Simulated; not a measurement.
A relaxation computed with an electronic-structure code, from input to last step.

```yaml
crystal:
  lattice:
    - [4.7006643435, 0.0, 0.0]
    - [0.0, 4.7006643435, 0.0]
    - [0.0, 0.0, 4.7006643435]
  atoms:
    - { symbol: Al, position: [0.8450499064, 0.8450499064, 0.8450499064] }
    - { symbol: Al, position: [0.6549500936, 0.1549500936, 0.3450499064] }
    - { symbol: Al, position: [0.3450499064, 0.6549500936, 0.1549500936] }
    - { symbol: Al, position: [0.1549500936, 0.3450499064, 0.6549500936] }
    - { symbol: Pd, position: [0.1489615337, 0.1489615337, 0.1489615337] }
    - { symbol: Pd, position: [0.3510384663, 0.8510384663, 0.6489615337] }
    - { symbol: Pd, position: [0.6489615337, 0.3510384663, 0.8510384663] }
    - { symbol: Pd, position: [0.8510384663, 0.6489615337, 0.3510384663] }
basis:
  ecutwfc: 420
kpoints:
  mp_grid: { grid: [8, 8, 8] }
hamiltonian:
  xc: pbe
scf:
  occupations: { method: gaussian, width: 0.1 }
output:
  forces: true
  stress: true
  eigenvalues: true
relax:
  adjacent_minimum: "off"
  f_tol: 0.01
  max_steps: 30
```

```bash
dft run input.yaml --threads 2 --pin off --max-ram 5120MiB --backend cpu --events-out ev --progress --plain --runs-dir out
```

All numbers below come from DFT PBE, scalar-relativistic, plane waves, PAW.

The volume is held at 0.88 times that of the relaxed cell.

Of 3 frames 3 are shown, positions in Å and forces in eV/Å; the SCF threshold varies from step to step.

```xyz
8
Lattice="4.7007 0.0000 0.0000 0.0000 4.7007 0.0000 0.0000 0.0000 4.7007" Properties=species:S:1:pos:R:3:forces:R:3 pbc="T T T" step=1 free_energy_over_end_meV_per_atom=0.10
Al    3.9723    3.9723    3.9723    0.0194    0.0194    0.0194
Al    3.0787    0.7284    1.6220   -0.0194   -0.0194    0.0194
Al    1.6220    3.0787    0.7284    0.0194   -0.0194   -0.0194
Al    0.7284    1.6220    3.0787   -0.0194    0.0194   -0.0194
Pd    0.7002    0.7002    0.7002    0.0331    0.0331    0.0331
Pd    1.6501    4.0004    3.0505   -0.0331   -0.0331    0.0331
Pd    3.0505    1.6501    4.0004    0.0331   -0.0331   -0.0331
Pd    4.0004    3.0505    1.6501   -0.0331    0.0331   -0.0331
8
Lattice="4.7007 0.0000 0.0000 0.0000 4.7007 0.0000 0.0000 0.0000 4.7007" Properties=species:S:1:pos:R:3:forces:R:3 pbc="T T T" step=2 free_energy_over_end_meV_per_atom=0.02
Al    3.9731    3.9731    3.9731    0.0088    0.0088    0.0088
Al    3.0779    0.7275    1.6228   -0.0088   -0.0088    0.0088
Al    1.6228    3.0779    0.7275    0.0088   -0.0088   -0.0088
Al    0.7275    1.6228    3.0779   -0.0088    0.0088   -0.0088
Pd    0.7019    0.7019    0.7019    0.0151    0.0151    0.0151
Pd    1.6484    3.9988    3.0522   -0.0151   -0.0151    0.0151
Pd    3.0522    1.6484    3.9988    0.0151   -0.0151   -0.0151
Pd    3.9988    3.0522    1.6484   -0.0151    0.0151   -0.0151
8
Lattice="4.7007 0.0000 0.0000 0.0000 4.7007 0.0000 0.0000 0.0000 4.7007" Properties=species:S:1:pos:R:3:forces:R:3 pbc="T T T" step=3 free_energy_over_end_meV_per_atom=0.00
Al    3.9738    3.9738    3.9738    0.0000    0.0000    0.0000
Al    3.0772    0.7269    1.6235    0.0000    0.0000    0.0000
Al    1.6235    3.0772    0.7269    0.0000    0.0000    0.0000
Al    0.7269    1.6235    3.0772    0.0000    0.0000    0.0000
Pd    0.7033    0.7033    0.7033    0.0000    0.0000    0.0000
Pd    1.6470    3.9974    3.0536    0.0000    0.0000    0.0000
Pd    3.0536    1.6470    3.9974    0.0000    0.0000    0.0000
Pd    3.9974    3.0536    1.6470    0.0000    0.0000    0.0000
```

Time: 26 s on 2 threads of Arm Neoverse V2, on a shared host, peak memory 0.43 GiB.